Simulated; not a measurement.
Runs of the program on OsO2. The structure is tetragonal, space group P4_2/mnm (No. 136). Conventional cell: a = 4.500 Å, b = 4.500 Å, c = 3.184 Å, α = 90.00°, β = 90.00°, γ = 90.00°. Around Os (site symmetry mmm) lie 6 O at 1.96 to 2.01 Å. Around O (site symmetry m2m) lie 3 Os at 1.96 to 2.01 Å.

```csv
level,cell,target pressure (GPa),gap on the mesh (eV),pressure (GPa),relaxed volume (Å³/atom)
PBE,relaxed to 20 GPa,20,none,20.0,-
PBE,relaxed to 30 GPa,30,none,30.0,-
BLYP,relaxed,-,none,0.0,(a)
PBE,relaxed,-,none,0.0,10.86
```

Alike in all rows: task relaxation of cell and atoms; potentials or basis built-in PAW; no spin polarisation; k mesh 5 × 5 × 6; cutoff (eV) 420; smearing fermi-dirac 0.05 eV.

Task: Fill in the values left out.

Result: (a) 11.25.

Caveats: the plane-wave basis is chosen anew once the cell has moved, so the energies of steps on either side of that aren't comparable; the PAW data sets come from PBE, with cores solved anew for the run's functional, which leaves a small shift of forces and pressure (some runs).

A k mesh can miss the band edges, and the runs leave out spin-orbit coupling on Os.

A gap of «none» marks a metal or a gap under the smearing width.

Wall times with 6 atoms in the input: BLYP cell relaxation, 19 s; PBE cell relaxation (3 runs), 14 to 24 s each. They ran on 2 threads of Intel Xeon at 2.7 GHz. This isn't a like-for-like benchmark. The hosts were shared with other jobs. The program was a development build.
